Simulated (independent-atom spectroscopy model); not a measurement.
Model calculation of the refractive index n = 1 − δ + i β from Henke atomic scattering factors, independent atoms; the tables cover 30 eV to 30 keV.

The intended calculation: Na₂In₂GeS₆, density 3.085 g/cm³, photon energy 2293.2 eV.

Q: This was typed. What does the program do?

```yaml
formula: Na2In2GeS6
density: -3.085   # g/cm3
photon_energy: 2293.2   # eV
```

A: It refuses the input: density must be positive. The density has a minus sign. The sound input gives δ = 9.987e-05 and β = 1.240e-05.
